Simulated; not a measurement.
# HfSeS: further runs on the relaxed cell

Aim: for HfSeS, relax it again with other functionals.

Program: an electronic-structure code. Level of theory: DFT PBE+D3(BJ), scalar-relativistic, plane waves, PAW. These are calculated values, not measurements.

2 further runs of the same task are left out: 2 set aside as unsound or not needed.

## (1) The starting structure

Symmetry: P3m1, No. 156, trigonal system. Conventional cell: a = 3.661 Å, b = 3.661 Å, c = 5.934 Å, α = 90.00°, β = 90.00°, γ = 120.00°. Hf (site symmetry 3m) has 3 S at 2.54 Å and 3 Se at 2.67 Å as nearest neighbours. Se (site symmetry 3m) is surrounded by 3 Hf at 2.67 Å. S (site symmetry 3m) is surrounded by 3 Hf at 2.54 Å.

As a file:

```
Hf Se S
1.0
     3.66117    0.00000    0.00000
    -1.83059    3.17067    0.00000
     0.00000    0.00000    5.93433
Hf Se S
1 1 1
Direct
  0.66667 0.33333 0.98715
  0.00000 0.00000 0.26254
  0.33333 0.66667 0.75030
```

It goes back to an entry of the Materials Project, which need not be the stable form.

It is the result of an earlier relaxation at this level (volume 22.96 Å³/atom; gap on the mesh: 0.54 eV).

## (2) Relaxing with PBEsol

File input.yaml:

```yaml
crystal:
  lattice:
    - [3.6611701696, 0.0, 0.0]
    - [-1.8305850848, 3.1706663744, 0.0]
    - [0.0, 0.0, 5.9343330028]
  atoms:
    - { symbol: Hf, position: [0.6666666667, 0.3333333333, 0.9871544736] }
    - { symbol: Se, position: [0.0, 0.0, 0.2625406659] }
    - { symbol: S, position: [0.3333333333, 0.6666666667, 0.7503048605] }
basis:
  ecutwfc: 420
kpoints:
  mp_grid: { grid: [12, 12, 6] }
hamiltonian:
  xc: pbesol
scf:
  occupations: { method: gaussian, width: 0.02 }
output:
  forces: true
  stress: true
  eigenvalues: true
relax:
  adjacent_minimum: "off"
  f_tol: 0.005
  max_steps: 50
  cell: { stress_tol: 0.05 }
```

Standard output:

```text
Warning: RAYON_NUM_THREADS=1 ignored (pool sized by the plan → 1); use --threads N
Engine: dft, aarch64-unknown-linux-gnu
Pseudopotentials: kind: paw
Pseudopotential: Hf, paw, valence charge 26, recommended cutoff 420 eV (normal), Hf.paw
Pseudopotential: Se, paw, valence charge 16, recommended cutoff 420 eV (normal), Se.paw
Pseudopotential: S, paw, valence charge 6, recommended cutoff 420 eV (normal), S.paw
Functional definition: PBEsol
  exchange = pbesol_x
  correlation = pbesol_c
Crystal: 3 atoms, lattice volume = 68.888 Å³
Basis set: ecut = 420 eV, 1327 PW (Γ), exchange–correlation on 50×50×80 points (8 copies of the dense FFT grid, shifted against one another)
Bands: 29, of which v1, the nominal top of the filled ones, is band 24 counted from 1 (23 counted from 0)
Symmetry: 6 space group operations
Space group: P3m1 (ITA 156), of the structure as read, at distance tolerance 4.1e-5 Å
k-points: 100 of 864 (time reversal used)
Non-local potential: Hf, projectors of the file, l = 0: 3, l = 1: 2, l = 2: 2, l = 3: 3
Non-local potential: Se, projectors of the file, l = 0: 2, l = 1: 2, l = 2: 3, l = 3: 1
Non-local potential: S, projectors of the file, l = 0: 2, l = 1: 2, l = 2: 2
PAW form: soft (Blöchl's): semilocal exchange-correlation on the pseudo side does not see the compensation charge
PAW frozen core: Hf, regenerated for the run's functional, and the local potential with it (the file was generated under x = pbe(κ = 0.804, μ = 0.2195149727645171), c = pbe(β = 0.06672455060314922))
PAW frozen core: Se, regenerated for the run's functional, and the local potential with it (the file was generated under x = pbe(κ = 0.804, μ = 0.2195149727645171), c = pbe(β = 0.06672455060314922))
PAW frozen core: S, regenerated for the run's functional, and the local potential with it (the file was generated under x = pbe(κ = 0.804, μ = 0.2195149727645171), c = pbe(β = 0.06672455060314922))
PAW one-centre angular grid: Hf, 590 points (default); XC on 64 Gauss nodes
PAW one-centre angular grid: Se, 590 points (default); XC on 64 Gauss nodes
PAW one-centre angular grid: S, 110 points (default); XC on 64 Gauss nodes
Initial density: superposition of atomic densities (neutral atoms: chi_scale 0, normalization atom), corrected by the library's trained network
Initial wavefunctions: pseudopotential atomic-orbital guess
Functional: x = pbesol(κ = 0.804, μ = 0.12345679012345678), c = pbesol(β = 0.046)
SCF iter   1: F=—  HF=-21911.488324 eV  |F-HF|=—  |Δ(HF+E_count)|=         —  Δρ=4.61e-3  dr2=2.93e-2  ethr=1.77e-3  ⟨swp⟩=5.7  Hψ=11083  notcnv=0
preconditioner: auto → Resta (q_TF=auto, 2.569 Å⁻¹)  ε∞=5.2  [insulator: Δε(μ)=0.415 eV  Ē_g=12.015 eV  σ=0.020 eV  W_gap=1.00  n_scr=22 (ndim 8)  ℏωp=24.5 eV  f_vac=0.066  D(μ)=0.00/eV (n_scr^D=0)  ε∞_Penn≈5.2]
SCF iter   2: F=—  HF=-21911.482478 eV  |F-HF|=—  |Δ(HF+E_count)|=   5.85e-3  Δρ=1.57e-3  dr2=2.20e-3  ethr=6.10e-5  ⟨swp⟩=2.0  Hψ=4630  notcnv=0  defer=100
SCF iter   3: F=—  HF=-21911.482337 eV  |F-HF|=—  |Δ(HF+E_count)|=   1.41e-4  Δρ=6.74e-4  dr2=3.20e-4  ethr=4.58e-6  ⟨swp⟩=2.0  Hψ=4283  notcnv=0  defer=100
SCF iter   4: F=—  HF=-21911.482398 eV  |F-HF|=—  |Δ(HF+E_count)|=   6.10e-5  Δρ=2.81e-4  dr2=8.38e-5  ethr=6.67e-7  ⟨swp⟩=2.0  Hψ=5200  notcnv=0  defer=100
SCF iter   5: F=—  HF=-21911.482426 eV  |F-HF|=—  |Δ(HF+E_count)|=   2.87e-5  Δρ=8.77e-5  dr2=5.86e-6  ethr=1.75e-7  ⟨swp⟩=2.0  Hψ=4600  notcnv=0  defer=100
SCF iter   6: F=—  HF=-21911.482432 eV  |F-HF|=—  |Δ(HF+E_count)|=   5.79e-6  Δρ=4.16e-5  dr2=1.37e-6  ethr=1.22e-8  ⟨swp⟩=2.0  Hψ=5094  notcnv=0  defer=100
SCF iter   7: F=—  HF=-21911.482434 eV  |F-HF|=—  |Δ(HF+E_count)|=   1.94e-6  Δρ=1.10e-5  dr2=1.21e-7  ethr=2.85e-9  ⟨swp⟩=2.0  Hψ=5200  notcnv=0  defer=100
SCF iter   8: F=-21911.482434 eV  HF=-21911.482434 eV  |F-HF|=9.74e-9  |Δ(HF+E_count)|=   1.56e-7  Δρ=3.02e-6  dr2=9.33e-9  ethr=2.08e-10  ⟨swp⟩=8.0  Hψ=11805  notcnv=0
SCF 1 converged in 8 iterations: F = -21911.482434 eV  dr2 = 9.33e-9
relax step   1: F+E_penalty+E_count = -21911.48243438 eV  Δ(F+E_penalty+E_count) = +0.000e0 eV  max|allowed force component| = 2.121e-1 eV/Å  Δτ_max = 0.0000 Å  P = -1.014 GPa  Ω = 68.888 Å³  (8 SCF iters, dr2 threshold 1.00e-7 eV, accepted)
Crystal: 3 atoms, lattice volume = 69.833 Å³
Basis set: ecut = 420 eV, 1341 PW (Γ), exchange–correlation on 50×50×80 points (8 copies of the dense FFT grid, shifted against one another)
Initial density: handed on by an earlier stage of this run
Initial wavefunctions: those handed on with the density
iter 1 solved again at ethr=1.03e-4 eV; its pass at ethr=3.10e-3 eV (dr2=4.93e-2 eV) is discarded
SCF iter   1: F=—  HF=-21911.490949 eV  |F-HF|=—  |Δ(HF+E_count)|=         —  Δρ=8.19e-3  dr2=4.52e-2  ethr=1.03e-4  ⟨swp⟩=1.1  Hψ=14548  notcnv=0
preconditioner: auto → Resta (q_TF=auto, 2.563 Å⁻¹)  ε∞=5.1  [insulator: Δε(μ)=0.586 eV  Ē_g=12.077 eV  σ=0.020 eV  W_gap=1.00  n_scr=22 (ndim 8)  ℏωp=24.3 eV  f_vac=0.105  D(μ)=0.00/eV (n_scr^D=0)  ε∞_Penn≈5.1]
SCF iter   2: F=—  HF=-21911.477486 eV  |F-HF|=—  |Δ(HF+E_count)|=   1.35e-2  Δρ=3.62e-3  dr2=7.18e-3  ethr=9.42e-5  ⟨swp⟩=2.2  Hψ=3914  notcnv=0
SCF iter   3: F=—  HF=-21911.475188 eV  |F-HF|=—  |Δ(HF+E_count)|=   2.30e-3  Δρ=5.76e-4  dr2=3.54e-4  ethr=1.50e-5  ⟨swp⟩=2.1  Hψ=5714  notcnv=0
SCF iter   4: F=—  HF=-21911.475260 eV  |F-HF|=—  |Δ(HF+E_count)|=   7.25e-5  Δρ=3.58e-4  dr2=1.20e-4  ethr=7.38e-7  ⟨swp⟩=2.0  Hψ=5758  notcnv=0
SCF iter   5: F=—  HF=-21911.475229 eV  |F-HF|=—  |Δ(HF+E_count)|=   3.07e-5  Δρ=1.72e-4  dr2=3.18e-5  ethr=2.50e-7  ⟨swp⟩=2.0  Hψ=5015  notcnv=0
SCF iter   6: F=—  HF=-21911.475231 eV  |F-HF|=—  |Δ(HF+E_count)|=   1.28e-6  Δρ=6.25e-5  dr2=5.25e-6  ethr=6.63e-8  ⟨swp⟩=2.0  Hψ=5200  notcnv=0
SCF iter   7: F=—  HF=-21911.475232 eV  |F-HF|=—  |Δ(HF+E_count)|=   1.81e-6  Δρ=2.50e-5  dr2=9.55e-7  ethr=1.09e-8  ⟨swp⟩=2.0  Hψ=5200  notcnv=0
SCF iter   8: F=-21911.475233 eV  HF=-21911.475233 eV  |F-HF|=4.56e-8  |Δ(HF+E_count)|=   6.80e-7  Δρ=6.67e-6  dr2=4.47e-8  ethr=6.25e-10  ⟨swp⟩=5.8  Hψ=12486  notcnv=0
SCF 2 converged in 8 iterations: F = -21911.475233 eV  dr2 = 4.47e-8
relax step   2: F+E_penalty+E_count = -21911.47523318 eV  Δ(F+E_penalty+E_count) = +7.201e-3 eV  max|allowed force component| = 5.166e-1 eV/Å  Δτ_max = 0.0764 Å  P = +1.777 GPa  Ω = 69.833 Å³  energy of the carried Pulay correction = -1.455e-4 eV  (8 SCF iters, dr2 threshold 3.00e-7 eV, rejected (line search))
Crystal: 3 atoms, lattice volume = 69.053 Å³
Basis set: ecut = 420 eV, 1317 PW (Γ), exchange–correlation on 50×50×80 points (8 copies of the dense FFT grid, shifted against one another)
iter 1 solved again at ethr=5.37e-5 eV; its pass at ethr=3.10e-3 eV (dr2=2.58e-2 eV) is discarded
SCF iter   1: F=—  HF=-21911.497170 eV  |F-HF|=—  |Δ(HF+E_count)|=         —  Δρ=5.77e-3  dr2=2.73e-2  ethr=5.37e-5  ⟨swp⟩=1.9  Hψ=13232  notcnv=0
preconditioner: auto → Resta (q_TF=auto, 2.568 Å⁻¹)  ε∞=5.1  [insulator: Δε(μ)=0.440 eV  Ē_g=12.060 eV  σ=0.020 eV  W_gap=1.00  n_scr=22 (ndim 8)  ℏωp=24.5 eV  f_vac=0.073  D(μ)=0.00/eV (n_scr^D=0)  ε∞_Penn≈5.1]
SCF iter   2: F=—  HF=-21911.489718 eV  |F-HF|=—  |Δ(HF+E_count)|=   7.45e-3  Δρ=2.55e-3  dr2=3.67e-3  ethr=5.37e-5  ⟨swp⟩=2.1  Hψ=3944  notcnv=0
SCF iter   3: F=—  HF=-21911.488594 eV  |F-HF|=—  |Δ(HF+E_count)|=   1.12e-3  Δρ=5.07e-4  dr2=2.47e-4  ethr=7.64e-6  ⟨swp⟩=2.0  Hψ=5700  notcnv=0
SCF iter   4: F=—  HF=-21911.488572 eV  |F-HF|=—  |Δ(HF+E_count)|=   2.19e-5  Δρ=2.99e-4  dr2=7.68e-5  ethr=5.15e-7  ⟨swp⟩=2.0  Hψ=5623  notcnv=0
SCF iter   5: F=—  HF=-21911.488597 eV  |F-HF|=—  |Δ(HF+E_count)|=   2.47e-5  Δρ=1.37e-4  dr2=1.90e-5  ethr=1.60e-7  ⟨swp⟩=2.0  Hψ=4610  notcnv=0
SCF iter   6: F=—  HF=-21911.488600 eV  |F-HF|=—  |Δ(HF+E_count)|=   3.74e-6  Δρ=4.10e-5  dr2=2.36e-6  ethr=3.96e-8  ⟨swp⟩=2.0  Hψ=5200  notcnv=0
SCF iter   7: F=—  HF=-21911.488598 eV  |F-HF|=—  |Δ(HF+E_count)|=   2.36e-6  Δρ=1.70e-5  dr2=3.85e-7  ethr=4.92e-9  ⟨swp⟩=2.0  Hψ=5200  notcnv=0
SCF iter   8: F=—  HF=-21911.488598 eV  |F-HF|=—  |Δ(HF+E_count)|=   2.68e-7  Δρ=4.62e-6  dr2=1.82e-8  ethr=8.02e-10  ⟨swp⟩=2.0  Hψ=4026  notcnv=0
SCF iter   9: F=—  HF=-21911.488598 eV  |F-HF|=—  |Δ(HF+E_count)|=   1.86e-8  Δρ=1.54e-6  dr2=2.24e-9  ethr=3.79e-11  ⟨swp⟩=2.0  Hψ=4157  notcnv=0
SCF iter  10: F=—  HF=-21911.488598 eV  |F-HF|=—  |Δ(HF+E_count)|=   4.09e-9  Δρ=3.80e-7  dr2=1.55e-10  ethr=4.68e-12  ⟨swp⟩=2.0  Hψ=4080  notcnv=0
SCF iter  11: F=-21911.488598 eV  HF=-21911.488598 eV  |F-HF|=1.46e-11  |Δ(HF+E_count)|=  2.40e-10  Δρ=1.35e-7  dr2=1.45e-11  ethr=1.00e-12  ⟨swp⟩=6.0  Hψ=13981  notcnv=0
SCF 3 converged in 11 iterations: F = -21911.488598 eV  dr2 = 1.45e-11
relax step   3: F+E_penalty+E_count = -21911.48859822 eV  Δ(F+E_penalty+E_count) = -6.164e-3 eV  max|allowed force component| = 3.563e-2 eV/Å  Δτ_max = 0.0235 Å  P = +0.035 GPa  Ω = 69.053 Å³  energy of the carried Pulay correction = -2.553e-5 eV  (11 SCF iters, accepted)
Crystal: 3 atoms, lattice volume = 69.712 Å³
iter 1 solved again at ethr=1.25e-5 eV; its pass at ethr=3.10e-3 eV (dr2=5.99e-3 eV) is discarded
SCF iter   1: F=—  HF=-21911.491139 eV  |F-HF|=—  |Δ(HF+E_count)|=         —  Δρ=2.15e-3  dr2=5.80e-3  ethr=1.25e-5  ⟨swp⟩=2.0  Hψ=14018  notcnv=0
preconditioner: auto → Resta (q_TF=auto, 2.564 Å⁻¹)  ε∞=5.1  [insulator: Δε(μ)=0.478 eV  Ē_g=12.047 eV  σ=0.020 eV  W_gap=1.00  n_scr=22 (ndim 8)  ℏωp=24.4 eV  f_vac=0.089  D(μ)=0.00/eV (n_scr^D=0)  ε∞_Penn≈5.1]
SCF iter   2: F=—  HF=-21911.489795 eV  |F-HF|=—  |Δ(HF+E_count)|=   1.34e-3  Δρ=9.09e-4  dr2=6.01e-4  ethr=1.21e-5  ⟨swp⟩=2.0  Hψ=3902  notcnv=0
SCF iter   3: F=—  HF=-21911.489631 eV  |F-HF|=—  |Δ(HF+E_count)|=   1.64e-4  Δρ=2.31e-4  dr2=5.35e-5  ethr=1.25e-6  ⟨swp⟩=2.0  Hψ=5662  notcnv=0
SCF iter   4: F=—  HF=-21911.489620 eV  |F-HF|=—  |Δ(HF+E_count)|=   1.05e-5  Δρ=1.31e-4  dr2=1.44e-5  ethr=1.12e-7  ⟨swp⟩=2.0  Hψ=5300  notcnv=0
SCF iter   5: F=—  HF=-21911.489624 eV  |F-HF|=—  |Δ(HF+E_count)|=   3.63e-6  Δρ=5.55e-5  dr2=3.33e-6  ethr=3.00e-8  ⟨swp⟩=2.0  Hψ=4359  notcnv=0
SCF iter   6: F=—  HF=-21911.489625 eV  |F-HF|=—  |Δ(HF+E_count)|=   1.14e-6  Δρ=1.67e-5  dr2=4.17e-7  ethr=6.94e-9  ⟨swp⟩=2.0  Hψ=4990  notcnv=0
SCF iter   7: F=-21911.489625 eV  HF=-21911.489625 eV  |F-HF|=5.00e-8  |Δ(HF+E_count)|=   2.10e-7  Δρ=7.58e-6  dr2=6.72e-8  ethr=3.07e-10  ⟨swp⟩=5.3  Hψ=11719  notcnv=0
SCF 4 converged in 7 iterations: F = -21911.489625 eV  dr2 = 6.72e-8
relax step   4: F+E_penalty+E_count = -21911.48962541 eV  Δ(F+E_penalty+E_count) = -1.027e-3 eV  max|allowed force component| = 2.153e-2 eV/Å  Δτ_max = 0.0164 Å  P = +0.106 GPa  Ω = 69.712 Å³  energy of the carried Pulay correction = -1.270e-4 eV  (7 SCF iters, dr2 threshold 1.47e-7 eV, accepted)
Crystal: 3 atoms, lattice volume = 70.112 Å³
iter 1 solved again at ethr=3.12e-6 eV; its pass at ethr=3.10e-3 eV (dr2=1.50e-3 eV) is discarded
SCF iter   1: F=—  HF=-21911.490134 eV  |F-HF|=—  |Δ(HF+E_count)|=         —  Δρ=1.02e-3  dr2=1.46e-3  ethr=3.12e-6  ⟨swp⟩=2.0  Hψ=13765  notcnv=0
preconditioner: auto → Resta (q_TF=auto, 2.561 Å⁻¹)  ε∞=5.1  [insulator: Δε(μ)=0.463 eV  Ē_g=12.044 eV  σ=0.020 eV  W_gap=1.00  n_scr=22 (ndim 8)  ℏωp=24.3 eV  f_vac=0.095  D(μ)=0.00/eV (n_scr^D=0)  ε∞_Penn≈5.1]
SCF iter   2: F=—  HF=-21911.489820 eV  |F-HF|=—  |Δ(HF+E_count)|=   3.14e-4  Δρ=4.40e-4  dr2=1.45e-4  ethr=3.05e-6  ⟨swp⟩=2.0  Hψ=3840  notcnv=0
SCF iter   3: F=—  HF=-21911.489786 eV  |F-HF|=—  |Δ(HF+E_count)|=   3.44e-5  Δρ=1.27e-4  dr2=1.48e-5  ethr=3.02e-7  ⟨swp⟩=2.0  Hψ=5200  notcnv=0
SCF iter   4: F=—  HF=-21911.489777 eV  |F-HF|=—  |Δ(HF+E_count)|=   9.01e-6  Δρ=7.18e-5  dr2=3.97e-6  ethr=3.08e-8  ⟨swp⟩=2.0  Hψ=5300  notcnv=0
SCF iter   5: F=—  HF=-21911.489778 eV  |F-HF|=—  |Δ(HF+E_count)|=   1.21e-6  Δρ=2.72e-5  dr2=8.32e-7  ethr=8.26e-9  ⟨swp⟩=2.0  Hψ=4363  notcnv=0
SCF iter   6: F=-21911.489779 eV  HF=-21911.489778 eV  |F-HF|=5.52e-8  |Δ(HF+E_count)|=   3.79e-7  Δρ=8.89e-6  dr2=1.11e-7  ethr=2.98e-10  ⟨swp⟩=3.6  Hψ=13092  notcnv=0
SCF 5 converged in 6 iterations: F = -21911.489779 eV  dr2 = 1.11e-7
relax step   5: F+E_penalty+E_count = -21911.48977852 eV  Δ(F+E_penalty+E_count) = -1.531e-4 eV  max|allowed force component| = 4.658e-3 eV/Å  Δτ_max = 0.0069 Å  P = -0.006 GPa  Ω = 70.112 Å³  energy of the carried Pulay correction = -1.881e-4 eV  (6 SCF iters, dr2 threshold 1.43e-7 eV, accepted)
Basis set: ecut = 420 eV, 1341 PW (Γ), exchange–correlation on 50×50×90 points (8 copies of the dense FFT grid, shifted against one another)
Initial wavefunctions: pseudopotential atomic-orbital guess (no wavefunctions were taken with the density)
iter 1 solved again at ethr=1.78e-7 eV; its pass at ethr=3.10e-3 eV (dr2=8.52e-5 eV) is discarded
SCF iter   1: F=—  HF=-21911.489306 eV  |F-HF|=—  |Δ(HF+E_count)|=         —  Δρ=3.18e-4  dr2=1.56e-6  ethr=1.78e-7  ⟨swp⟩=3.2  Hψ=18763  notcnv=0
preconditioner: auto → Resta (q_TF=auto, 2.561 Å⁻¹)  ε∞=5.1  [insulator: Δε(μ)=0.456 eV  Ē_g=12.047 eV  σ=0.020 eV  W_gap=1.00  n_scr=22 (ndim 8)  ℏωp=24.3 eV  f_vac=0.094  D(μ)=0.00/eV (n_scr^D=0)  ε∞_Penn≈5.1]
SCF iter   2: F=—  HF=-21911.489812 eV  |F-HF|=—  |Δ(HF+E_count)|=   5.06e-4  Δρ=1.61e-4  dr2=4.54e-7  ethr=3.26e-9  ⟨swp⟩=2.2  Hψ=4537  notcnv=0
SCF iter   3: F=—  HF=-21911.489972 eV  |F-HF|=—  |Δ(HF+E_count)|=   1.60e-4  Δρ=3.13e-5  dr2=8.12e-8  ethr=9.47e-10  ⟨swp⟩=2.1  Hψ=4405  notcnv=0
SCF iter   4: F=—  HF=-21911.489978 eV  |F-HF|=—  |Δ(HF+E_count)|=   5.98e-6  Δρ=3.46e-6  dr2=1.44e-8  ethr=1.69e-10  ⟨swp⟩=2.0  Hψ=4419  notcnv=0
SCF iter   5: F=—  HF=-21911.489978 eV  |F-HF|=—  |Δ(HF+E_count)|=   2.89e-8  Δρ=1.42e-6  dr2=4.16e-9  ethr=3.01e-11  ⟨swp⟩=2.0  Hψ=3668  notcnv=0
SCF iter   6: F=—  HF=-21911.489978 eV  |F-HF|=—  |Δ(HF+E_count)|=   4.14e-9  Δρ=3.75e-7  dr2=2.56e-10  ethr=8.66e-12  ⟨swp⟩=2.0  Hψ=3892  notcnv=0
SCF iter   7: F=-21911.489978 eV  HF=-21911.489978 eV  |F-HF|=3.64e-12  |Δ(HF+E_count)|=  3.38e-10  Δρ=7.66e-8  dr2=6.45e-12  ethr=1.00e-12  ⟨swp⟩=4.8  Hψ=15053  notcnv=0
SCF 6 converged in 7 iterations: F = -21911.489978 eV  dr2 = 6.45e-12
relax step   6: F+E_penalty+E_count = -21911.48997821 eV  Δ(F+E_penalty+E_count) = -1.997e-4 eV  max|allowed force component| = 4.794e-3 eV/Å  Δτ_max = 0.0000 Å  P = -0.005 GPa  Ω = 70.112 Å³  stress off target by 2.38e-2 GPa  SCF on the basis re-selected at this cell (its energy is not comparable with the rows above)  (7 SCF iters)
basis re-selected at this cell: Δ(F+E_penalty+E_count) = -1.997e-4 eV, ΔP = +0.001 GPa vs the last step (what re-selecting the basis moved, of the pressure what is left beyond the Pulay correction that the steps carried, after the strain that the cell walked since its last selection, with what the two solves' SCF thresholds leave and, on support functions, any second-order correction that the steps lacked; it is no measure of the basis error at this ecutwfc). The dense FFT grid was sized anew with the basis: this SCF ran on 25×25×45 points, the steps before it on 25×25×40, so part of this shift can come from that change (see relax.cell in the input reference). This SCF's stress stands 2.38e-2 GPa from its target on what of the cell is left free (relax.cell.stress_tol is 5.00e-2 GPa) and its largest allowed force component is 4.79e-3 eV/Å (relax.f_tol is 5.00e-3 eV/Å): within both
SCF converged after 7 iterations
Free energy (F): -21911.489978 eV
Harris-Foulkes:  -21911.489978 eV  (|F-HF|=3.64e-12)
Internal energy: -21911.489978 eV  (E = F + TS)
E sigma→0 (E₀):  -21911.489978 eV
Fermi energy:    10.413793 eV
--- Per-component energies (eV) ---
  E_band       = -545.626764
  E_kinetic    = 647.308842
  E_local      = -10395.137098  (includes V_loc(G=0)·N_el)
  E_nonlocal   = -1802.730774
  E_hartree    = 4910.525444
  E_xc         = -497.170473
  E_vxc        = -451.441105  (∫ρ·V_xc dr)
  E_paw        = -9258.031934  (= ΣΔE_a)
  E_vpaw       = 1635.322928  (= ΣTr[D̂ρ^β])
  E_aug_tail   = -0.000597  (compensation charges beyond the density's cutoff)
  E_ewald      = -5518.574881
  E_core_change = 2.321491  (= ΣΔE_core)
  E_smearing   = -0.000000  (= −TS)
  E_closure    = 0.000000  (closes the sum)
  Σ components = -21911.489978   (vs F -21911.489978, Δ=0.00e0)
--- Forces (eV/Å), atoms counted from 1 ---
  atom   1  Hf     0.00000000     0.00000000     0.00143977
  atom   2  Se     0.00000000     0.00000000    -0.00479440
  atom   3  S      0.00000000     0.00000000     0.00335274
  max |Σ_I F_I| component: 1.89e-6 eV/Å
--- Stress (GPa, compression-positive) ---
        0.004248       0.000000      -0.000000
        0.000000       0.004248      -0.000000
       -0.000000      -0.000000      -0.023776
  P = ⅓ Tr σ = -0.0051 GPa (-0.051 kbar)
--- Band table (eV; the first three rows and the last of 100) ---
  k-point 0: bands = ["-52.1552", "-36.6386", "-36.6386", "-36.6315", "-36.6315", "-36.6301", "-20.8459", "-20.7502", "-20.7502", "-3.4450", "-2.3335", "-2.1260", "-2.1037", "-2.1037", "-2.0955", "-2.0955", "-2.0904", "-1.6248", "4.8988", "7.1701", "7.1701", "9.8844", "10.1862", "10.1862", "11.6808", "11.6808", "12.1048", "14.7378", "15.1127"]
  k-point 1: bands = ["-52.1552", "-36.6386", "-36.6386", "-36.6315", "-36.6315", "-36.6301", "-20.8460", "-20.7502", "-20.7502", "-3.3963", "-2.3573", "-2.1261", "-2.1037", "-2.1037", "-2.0955", "-2.0955", "-2.0904", "-1.6894", "5.1096", "7.1789", "7.1789", "9.3779", "10.1505", "10.1505", "11.6718", "11.6718", "12.2635", "15.0627", "15.2135"]
  k-point 2: bands = ["-52.1552", "-36.6386", "-36.6386", "-36.6315", "-36.6315", "-36.6301", "-20.8461", "-20.7502", "-20.7502", "-3.2796", "-2.4302", "-2.1261", "-2.1038", "-2.1038", "-2.0955", "-2.0955", "-2.0904", "-1.8092", "5.6374", "7.1967", "7.1967", "8.4427", "10.0805", "10.0805", "11.6538", "11.6538", "12.4139", "15.4275", "15.4275"]
  k-point 99: bands = ["-52.1484", "-36.6384", "-36.6383", "-36.6313", "-36.6312", "-36.6294", "-20.8823", "-20.8770", "-20.8020", "-2.2750", "-2.1971", "-2.1156", "-2.1140", "-2.1039", "-2.1025", "-2.0907", "-1.7629", "-1.6543", "5.9408", "6.0271", "6.1860", "7.5376", "7.9849", "8.0403", "12.4885", "12.8233", "12.9452", "15.7906", "16.1695"]
--- Relaxed structure (5 steps of the walk, 4 accepted, 1 SCFs on fresh bases) ---
  F+E_penalty+E_count = -21911.48997821 eV   max|allowed force component| = 4.794e-3 eV/Å   (the final SCF, on the basis selected at the relaxed cell)
  cell:  # Å, volume = 70.1124 Å³
    - [3.647399458996863, 9.63239542650538e-33, 1.0192004384574118e-17]
    - [-1.8236997294984314, 3.1587405892409013, -5.0960021922870584e-18]
    - [1.6520059211330948e-17, 2.436148444630323e-35, 6.085517847221944]
  atoms:
    - { symbol: Hf, position: [0.6666666666666666, 0.33333333333333326, 0.9874822195279208] }
    - { symbol: Se, position: [-1.6359532472649007e-18, 1.387388895074628e-34, 0.2546676832885729] }
    - { symbol: S, position: [0.33333333333333326, 0.6666666666666665, 0.7578500971835062] }
```

Run time: 1.8 min. Hardware: 1 thread of an Arm CPU, shared host; peak memory 0.45 GiB.

Relaxation path:

| step | energy from step 1 (eV/cell) | largest force component (eV/Å) | pressure (GPa) | volume (Å³) |
| --- | --- | --- | --- | --- |
| 1 | 0.0000 | 0.2121 | -1.01 | 68.89 |
| 2 | 0.0072 | 0.5166 | 1.78 | 69.83 |
| 3 | -0.0062 | 0.0356 | 0.04 | 69.05 |
| 4 | -0.0072 | 0.0215 | 0.11 | 69.71 |
| 5 | -0.0073 | 0.0047 | -0.01 | 70.11 |
| 6 | -0.0075 | 0.0048 | -0.01 | 70.11 |

Step 1 is the start. Step 6 repeats the geometry before it on a plane-wave basis chosen anew for that cell, so its energy need not be comparable with the rows above. The walk judges its steps with a correction for the finite basis (Pulay term) that this column leaves out, so accepted steps can climb here and lower ones be refused.

|  | before | after | change |
| --- | --- | --- | --- |
| a (Å) | 3.661 | 3.647 | -0.4 % |
| b (Å) | 3.661 | 3.647 | -0.4 % |
| c (Å) | 5.934 | 6.086 | +2.5 % |
| volume (Å³/atom) | 22.96 | 23.37 | +1.8 % |
| shortest distance (Å) | 2.538 | 2.527 | -0.4 % |
| space group (0.01 Å) | P3m1 | P3m1 | same |

Forces and stress were held to the start's 6 operations: a distortion of lower symmetry was not tested.

(Continued in part 2 of 2.)
